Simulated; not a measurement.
Computed properties of SnPbTeSe (R3m)

All numbers come from a plane-wave code. The values are computed, non-magnetic, and not measurements.

The cell is SnPbTeSe (R3m) from a database of computed structures; cell and atoms were relaxed with r2SCAN+rVV10. The symmetry is R3m (No. 160, trigonal); conventional cell a = 4.411 Å, c = 21.584 Å, 30.31 Å³ an atom. Sn is surrounded by 3 Se at 3.00 Å and 3 Te at 3.17 Å; Te is surrounded by 3 Sn at 3.17 Å and 3 Pb at 3.20 Å; Pb is surrounded by 3 Se at 3.11 Å and 3 Te at 3.20 Å; Se is surrounded by 3 Sn at 3.00 Å and 3 Pb at 3.11 Å.

```
CELL_PARAMETERS angstrom
2.20559 1.27340 7.19479
-2.20559 1.27340 7.19479
0.00000 -2.54680 7.19479
ATOMIC_POSITIONS crystal
Sn 0.49369 0.49369 0.49369
Te 0.24791 0.24791 0.24791
Pb 0.00470 0.00470 0.00470
Se 0.75370 0.75370 0.75370
```

On this one geometry the levels give:
```csv
level,k mesh,gap (eV),kind,edges,least direct gap (eV),rough cost
LDA,8×8×8,0.13,direct,F,0.13,30 core-seconds
PBE,8×8×8,0.16,direct,F,0.16,40 core-seconds
PBE+SOC,8×8×8,0.23,indirect,Γ → F,0.25,3 core-minutes
r2SCAN,8×8×8,0.33,direct,F,0.33,70 core-seconds
```
PBE, PBE+SOC: smearing of 0.02 eV; the others have fixed occupations.
Wave cutoffs: 420 eV, 500 eV (r2SCAN).
Costs come from shared machines and give only the order; PBE's includes the band path. The runs had 2 threads of Arm Neoverse V2, with other jobs on the host.

The r2SCAN gap is direct at F: 0.33 eV. Spin-orbit coupling changes the PBE gap by +0.07 eV, to 0.23 eV, and turns it indirect. With so small a gap spin-orbit coupling can invert the bands, which the size of the gap doesn't show: the edges may have crossed and parted again.

Spin-orbit coupling changes the least gap by +0.07 eV, while at T the distance between the top filled and the lowest empty level goes from 2.67 to 2.09 eV: it reshapes the band edges, and can invert them, so it can't be left out. Direct and least gap lie within 0.04 eV at some levels, so the kind of gap isn't settled.

Only the levels marked +SOC include spin-orbit coupling.
